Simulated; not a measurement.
Write a Python script for the program through its Python package that makes a band structure of AlP, space group P6_3mc. Level of theory: LDA, PAW, the default cutoff (420 eV here), 6×6×4 k-points, fixed occupations.

Contents of `alp.xyz`:
```text
4
Lattice="3.86348279 0.0 0.0 -1.93174139 3.34587424 0.0 0.0 0.0 6.34144315" Properties=species:S:1:pos:R:3 pbc="T T T"
Al   -0.00000002    2.23058284    0.00043756
Al    1.93174141    1.11529140    3.17115913
P    -0.00000002    2.23058284    2.37760362
P     1.93174141    1.11529140    5.54832520
```

The script, `bands.py`:
```python
"""Bands of AlP along a path through the zone."""

from collections import Counter
import warnings

import dft as az
import matplotlib.pyplot as plt
import numpy as np

KMESH = (6, 6, 4)
N_EMPTY = 10

cell = az.Crystal.from_extxyz("alp.xyz")

# high-symmetry points in fractions of the reciprocal vectors
path = [
    ("G", (0.0, 0.0, 0.0)),
    ("M", (0.5, 0.0, 0.0)),
    ("K", (0.33333, 0.33333, 0.0)),
    ("G", (0.0, 0.0, 0.0)),
    ("A", (0.0, 0.0, 0.5)),
]
job = cell.calculation()
job = job.functional(az.Functional.LDA)
job = job.kpoints(mesh=KMESH, center="gamma").occupations(az.OccupationsMethod.FIXED)
job = job.band_structure([point for _, point in path], intervals=6)
job = job.scf(extra_bands=N_EMPTY).band_table()
with warnings.catch_warnings(record=True) as caught:
    warnings.simplefilter("always")
    out = job.run()
print("warnings raised:", sorted(w.category.__name__ for w in caught) or "none")
data = out.report

energy = data["free_energy_ev"]
print("F of the AlP cell: {:.6f} eV = {:.6f} Ry = {:.6f} Ha".format(energy, energy / 13.605693, energy / 27.211386))
print("Fermi level {:.4f} eV, {} k-points, {} symmetry operations".format(data["fermi_energy_ev"], data["n_kpoints"], data["n_symmetry_ops"]))

gap = None if "band_edges_ev" not in data else data["band_edges_ev"][1] - data["band_edges_ev"][0]
print("gap on the k mesh:", "withheld (metal, or smearing too wide to tell)" if gap is None else f"{gap:.3f} eV")
print("lowest empty less highest filled band, by band count:", round(data["gap_by_band_count_ev"], 3), "eV")

told = Counter((n["data"]["severity"], n["data"]["kind"]) for n in out.notices if n["event"] == "notice")
for (severity, kind), count in sorted(told.items()):
    print(f"{severity:8s} {kind} x{count}")

bands = out.band_structure()
fermi = bands.fermi_energy_ev
print(f"zero of the bands: {fermi:.3f} eV, the Fermi level found on the SCF mesh")
reciprocal = 2 * np.pi * np.linalg.inv(out.lattice.cell_ang).T
steps = np.linalg.norm(np.diff(bands.kpoints_frac @ reciprocal, axis=0), axis=1)
distance = np.concatenate([[0], np.cumsum(steps)])
fig, ax = plt.subplots(figsize=(5, 4))
for channel, colour in zip(bands.channels, ("C0", "C3")):
    ax.plot(distance, channel.eigenvalues_ev - fermi, colour, lw=1)
ax.set_xticks(distance[::6], [label for label, _ in path])
ax.set(ylim=(-6, 6), ylabel="E - E_F (eV)", xlim=(0, distance[-1]))
ax.grid(axis="x")
fig.savefig("bands.png", dpi=100)
first = bands.channels[0].eigenvalues_ev - fermi
near = np.argsort(np.abs(first.mean(axis=0)))[:4]
for band in sorted(near):
    print(f"band {band + 1}: {first[:, band].min():.3f} to {first[:, band].max():.3f} eV")
```

```console
$ python bands.py
warnings raised: ['DeckWarning']
F of the AlP cell: -2480.050845 eV = -182.280377 Ry = -91.140188 Ha
Fermi level 4.9000 eV, 21 k-points, 12 symmetry operations
gap on the k mesh: 1.801 eV
lowest empty less highest filled band, by band count: 1.801 eV
audit    band_cg_iterations x1
audit    preconditioner_resolved x1
zero of the bands: 4.900 eV, the Fermi level found on the SCF mesh
band 5: -4.143 to -0.512 eV
band 6: -3.150 to -0.115 eV
band 7: -2.622 to 0.000 eV
band 8: -2.457 to 0.000 eV
```

Reading the output:
- Absolute energies stand on the zero of these potentials, so only differences at equal settings mean something. A total without «per atom» is that of the cell as typed.
- Semilocal gaps usually lie well under measured ones.
- The Fermi level of a run with fixed occupations marks the highest occupied state on its mesh, not mid-gap.
- The zero of the levels is a convention of the potentials, so an absolute Fermi energy is no work function.
- The structure comes from a database of computed cells and needn't be a stable or known phase.
- Levels are Kohn-Sham eigenvalues on this mesh.
- Hardware and time: 5.3 s on 1 thread of Intel(R) Xeon(R) Processor @ 2.30GHz, with other jobs on the host, peak memory 0.54 GiB.
